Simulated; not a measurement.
ZnSiP2:

```xyz
8
Lattice="-2.6867 2.6867 5.2300 2.6867 -2.6867 5.2300 2.6867 2.6867 -5.2300" Properties=species:S:1:pos:R:3 pbc="T T T"
Zn    0.0000    2.6867    2.6150
Zn    0.0000    0.0000    0.0000
P     1.3434   -1.2504    3.9225
P     1.3434    3.9371   -1.3075
P     1.2504    1.3434    6.5375
P     1.4363    1.3434    1.3075
Si    2.6867    0.0000    2.6150
Si    0.0000    0.0000    5.2300
```

The cell is a database's computed one.

* Program: an electronic-structure code
* Task: relaxation of cell and atoms
* Functional: PBE
* Potentials or basis: PseudoDojo standard (PBE files)
* Cutoff: 1143 eV
* Density cutoff: 4572 eV
* k mesh: 7 × 7 × 7
* Occupations: fermi-dirac, width 0.05 eV
* Spin: no spin polarisation

At the start: volume 18.88 Å³/atom.

Problem. Where does the relaxation end?

Solution. It ends after 4 steps and the volume is 19.33 Å³/atom (+2.4 %); space group I-42d (No. 122, to 0.05 Å).

The path:
```tsv
step	energy change (eV)	largest force (eV/Å)	volume (Å³)
1	0.0000	0.0621	151.01
2	-0.0219	0.0154	153.40
3	-0.0249	0.0021	154.66
4	-0.0250	0.0021	154.66
```

Final structure:
```cif
data_structure
_symmetry_space_group_name_H-M 'P 1'
_symmetry_Int_Tables_number 1
_cell_length_a 6.5145
_cell_length_b 6.5145
_cell_length_c 6.5145
_cell_angle_alpha 130.858
_cell_angle_beta 130.858
_cell_angle_gamma 72.039
_cell_volume 154.66
loop_
_atom_site_label
_atom_site_type_symbol
_atom_site_fract_x
_atom_site_fract_y
_atom_site_fract_z
_atom_site_occupancy
Zn1 Zn 0.75000 0.25000 0.50000 1
Zn2 Zn 0.00000 0.00000 0.00000 1
P1 P 0.14212 0.62500 0.01712 1
P2 P 0.60788 0.12500 0.98288 1
P3 P 0.87500 0.85788 0.48288 1
P4 P 0.37500 0.39212 0.51712 1
Si1 Si 0.25000 0.75000 0.50000 1
Si2 Si 0.50000 0.50000 0.00000 1
```

Caveat: the plane-wave basis is chosen anew once the cell has moved, so the energies of steps on either side of that aren't comparable.

Time and hardware: the PBE cell relaxation behind this (8 atoms in its input) took 2.2 min of wall time on 4 threads of Arm Neoverse V1, with a peak memory of 1.4 GiB. Command: `dft run input.yaml --threads 4 --pin off --max-ram 11264MiB --backend cpu --events-out ev --progress --plain --runs-dir out`. The host was shared with other jobs. The program was a development build.
